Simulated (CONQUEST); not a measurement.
Crystal: SnAs.

```
CELL_PARAMETERS angstrom
4.01707 0.00000 0.00000
0.00000 4.01707 0.00000
0.00000 0.00000 5.68100
ATOMIC_POSITIONS crystal
Sn 0.00317 0.00501 0.00614
Sn 0.50317 0.50501 0.50614
As 0.49307 0.50592 0.00131
As 0.99307 0.00592 0.50131
```

The cell isn't the ideal one: atoms moved at random, drawn with an rms of 0.05 Å.

Base run:

```yaml
Program: CONQUEST 1.3
Functional: PBE
Potentials_or_basis: PseudoDojo NC PBE, DZP, grid cutoff 120 Ha
k_mesh: 7 × 7 × 5
Occupations: fermi-dirac, width 0.05 eV
Spin: no spin polarisation
```

Its results: band gap on the k mesh none (metal or under the smearing width); pressure 5.8 GPa; largest force 0.112 eV/Å.

The run is repeated on the same cell with these changes: potentials or basis from PseudoDojo NC PBE, DZP, grid cutoff 120 Ha to PseudoDojo NC PBE, SZP, grid cutoff 120 Ha. What comes out?

Band gap on the k mesh none (metal or under the smearing width); pressure 7.1 GPa; largest force 0.167 eV/Å.

Caveats: the basis of atomic orbitals isn't converged, which shifts pressures, moduli and gaps; the box holds several primitive cells, so bands are folded and the points are those of the box's own zone (some runs); the atomic basis is small (some runs).

Of two timed runs behind this (PBE single point), the shorter needed 33 s of wall time and the longer 49 s, on one thread of Intel Xeon Platinum 8488C (Sapphire Rapids). Launch command: `OMP_NUM_THREADS=1 Conquest`. The hosts were shared with other jobs.
